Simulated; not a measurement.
Wanted: the native input for a run.

```yaml
Task: band structure
Functional: r2SCAN
Potentials_or_basis: built-in PAW
Cutoff: "500 eV (not typed: the program's choice for these potentials)"
k_mesh: 9 × 9 × 9
Occupations: fermi-dirac, width 0.05 eV
Spin: non-collinear spin, ferromagnetic start, spin-orbit coupling
Starting_moments: "[[7.0, 0.0, 0.0], [0.0, 0.0, 0.0], [0.0, 0.0, 0.0], [0.0, 0.0, 0.0], [0.0, 0.0, 0.0]] μB"
Path: "[[\"G\", \"X\", \"Y\", \"S\", \"G\", \"Z\", \"S1\", \"N\", \"P\", \"Y1\", \"Z\"], [\"X\", \"P\"]]"
Points_for_each_segment_of_the_path: 14
```

The system is EuGa4.

```
Eu Ga
1.0
    -2.21000    2.21000    5.36000
     2.21000   -2.21000    5.36000
     2.21000    2.21000   -5.36000
Eu Ga
1 4
Direct
  0.00000 0.00000 0.00000
  0.62000 0.62000 0.00000
  0.38000 0.38000 0.00000
  0.25000 0.75000 0.50000
  0.75000 0.25000 0.50000
```

These files were run (other wordings do the same):

input.yaml

```yaml
crystal:
  lattice:
    - [-2.21, 2.21, 5.36]
    - [2.21, -2.21, 5.36]
    - [2.21, 2.21, -5.36]
  atoms:
    - { symbol: Eu, position: [0.0, 0.0, 0.0], spin: 7.0, spin_axis: [7.0, 0.0, 0.0] }
    - { symbol: Ga, position: [0.62, 0.62, 0.0] }
    - { symbol: Ga, position: [0.38, 0.38, 0.0] }
    - { symbol: Ga, position: [0.25, 0.75, 0.5] }
    - { symbol: Ga, position: [0.75, 0.25, 0.5] }
hamiltonian:
  xc: r2scan
  pseudopotentials: { kind: paw_fr }
magnetization:
  noncollinear: true
  spin_orbit: true
kpoints:
  mp_grid: { grid: [9, 9, 9] }
  band_path:
    path:
      - [[0.0, 0.0, 0.0], [0.5, -0.5, 0.0], [0.5, -0.5, 0.0850011834], [0.2925005917, -0.2925005917, 0.2925005917], [0.0, 0.0, 0.0], [0.5, 0.5, -0.5], [0.7074994083, 0.2925005917, -0.2925005917], [0.5, 0.0, 0.0], [0.75, -0.25, -0.25], [0.9149988166, 0.0850011834, -0.5], [0.5, 0.5, -0.5]]
      - [[0.5, -0.5, 0.0], [0.75, -0.25, -0.25]]
    npoints: 14
scf:
  occupations: { method: fermi_dirac, width: 0.05 }
  n_extra_bands: 12
output:
  forces: true
  stress: true
  eigenvalues: true
  fatbands: false
```

Potentials or basis: built-in PAW.

Run with:

```bash
$ dft run input.yaml --threads 2 --pin off --max-ram 5632MiB --backend cpu --events-out ev --progress --plain --runs-dir out
```

Results of the run:

| Property | Result |
| --- | --- |
| Pressure | -2.1 GPa |
| Largest force | 0.366 eV/Å |
| Band gap on the k mesh | none (metal or under the smearing width) |
| Net moment | 6.88 μB per cell |
| Absolute moment | 7.12 μB per cell |

Caveat: the magnetic or orbital state may not be the lowest; without U or exact exchange the f levels are misplaced, which can close gaps and shift moments and volumes; the PAW data sets come from PBE, with cores solved anew for the run's functional, which leaves a small shift of forces and pressure.

It took 11 min on 2 threads of Intel(R) Xeon(R) Platinum 8488C (Sapphire Rapids), on a shared host, peak memory 2.9 GiB.
